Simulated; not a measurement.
This script for the DFT code, driven from Python starts 4 runs on LaHg, space group Pm-3m. What input does the engine get in each?

Script `xc_lahg.py`:
```python
"""One structure of LaHg under several functionals."""

import warnings

import dft as az
from tabulate import tabulate

warnings.simplefilter("ignore", az.DeckWarning)

lattice = az.Lattice.of(
    (3.864, 0.0, 0.0),
    (0.0, 3.864, 0.0),
    (0.0, 0.0, 3.864),
)
sites = [
    ("La", (0.5, 0.5, 0.5)),
    ("Hg", (0.0, 0.0, 0.0)),
]
system = az.Crystal(lattice=lattice)
for symbol, position in sites:
    system = system.atom(symbol, position)

job = (
    system.calculation()
    .occupations("cold", width=300 * az.meV)
    .scf(max_iterations=60)
    .kpoints(mesh=(4, 4, 4))
    .basis(750, density_ratio=4)
    .band_table()
)

rows = []
for value in ["pbe", "r2scan", "rpbe", "revpbe"]:
    summary = job.functional(value).run(threads=1, backend="cpu").report
    rows.append((value, summary["free_energy_ev"] / len(summary["lattice"]["sites"]), summary["n_iterations"], summary["gap_by_band_count_ev"], summary["n_kpoints"]))

print(tabulate(rows, headers=["functional", "F/atom (eV)", "iterations", "gap by band count (eV)", "k-points"], floatfmt=".4f", tablefmt="github"))
```

Run 1:
```yaml
crystal:
  lattice:
    - [3.864, 0.0, 0.0]
    - [0.0, 3.864, 0.0]
    - [0.0, 0.0, 3.864]
  atoms:
    - { symbol: La, position: [0.5, 0.5, 0.5] }
    - { symbol: Hg, position: [0.0, 0.0, 0.0] }
basis:
  ecutwfc: 750.0
  ecutrho_ratio: 4
kpoints:
  mp_grid:
    grid: [4, 4, 4]
hamiltonian:
  xc: pbe
scf:
  max_iter: 60
  occupations:
    method: cold
    width: 0.3
output:
  eigenvalues: true
```

Run 2, against run 1:
```diff
-  xc: pbe
+  xc: r2scan
```

Run 3, against run 1:
```diff
-  xc: pbe
+  xc: rpbe
```

Run 4, against run 1:
```diff
-  xc: pbe
+  xc: revpbe
```

`python xc_lahg.py` gives:
```text
| functional   |   F/atom (eV) |   iterations |   gap by band count (eV) |   k-points |
|--------------|---------------|--------------|--------------------------|------------|
| pbe          |   -10032.2936 |            5 |                  -2.6560 |         10 |
| r2scan       |   -10046.8413 |            7 |                  -2.8350 |         10 |
| rpbe         |   -10044.3785 |            5 |                  -2.6521 |         10 |
| revpbe       |   -10040.8972 |            5 |                  -2.6531 |         10 |
```

For a metal this k-point mesh is coarse: on a finer one energies can move by several to tens of meV an atom and pressures by half a GPa or more, differences at one mesh by less. A gap by band count of zero or less means overlapping bands, a metal, and at an odd count of electrons it is no gap at all. The structure is a deposited one; some such entries were measured under pressure or heat, so a shift against it needn't be the functional's error alone. Gaps and levels are Kohn-Sham values on a finite set of k-points, without spin-orbit coupling. Total energies of different functionals can't be compared; pressures, moments and gaps at this one structure can.

(Lines on the test bed's own set-up are left out of the output.)

Run times: 5 timed runs behind this (inputs of 2 atoms) needed 0.67 to 4.9 s of wall time each (median 0.77 s), on one thread (processor not recorded). The program was a development build.
